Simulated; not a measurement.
# Fe (P-1): equation of state

How stiff is Fe in PBEsol, and what volume does it want? The cell is scaled to several volumes.

All numbers are computed with an electronic-structure code; they aren't measurements. Logs are shortened: lines on timing, memory, paths and dates and some standing lists are left out, and cuts for length are marked.

## 1. The crystal as given

The typed cell holds 2 atoms: a = 2.415 Å, b = 2.647 Å, c = 4.273 Å, α = 89.96°, β = 89.90°, γ = 63.01°.

This isn't the form of Fe at room conditions, which is bcc.

## 2. Equation of state, PBEsol, collinear spin, ferromagnetic start

Potentials or basis: all-electron LAPW, scalar-relativistic.

This step only gathers the single runs of the series.

What came out:

```yaml
Equilibrium_volume: "11.19 Å³/atom (rough: see the caveat)"
Bulk_modulus_at_fixed_shape_and_positions: 175 GPa (rough)
```

Energy against volume, from the lowest point:
| volume (Å³/atom) | energy (meV/atom) |
| --- | --- |
| 11.442 | 0.00 |
| 11.685 | 7.93 |
| 11.929 | 20.29 |
| 12.172 | 36.61 |
| 12.415 | 56.29 |
| 12.659 | 78.86 |
| 12.902 | 104.20 |

Caveat: the minimum lies near or beyond the end of the volumes run; the cell was scaled at fixed shape and fractional positions, which overstates the stiffness of a crystal with free parameters, most of all of layers and chains.

The PBEsol equation of state behind this (2 atoms in its input) took 11 min on 2 threads of Arm Neoverse V2. The host was shared, and the program was a development build.
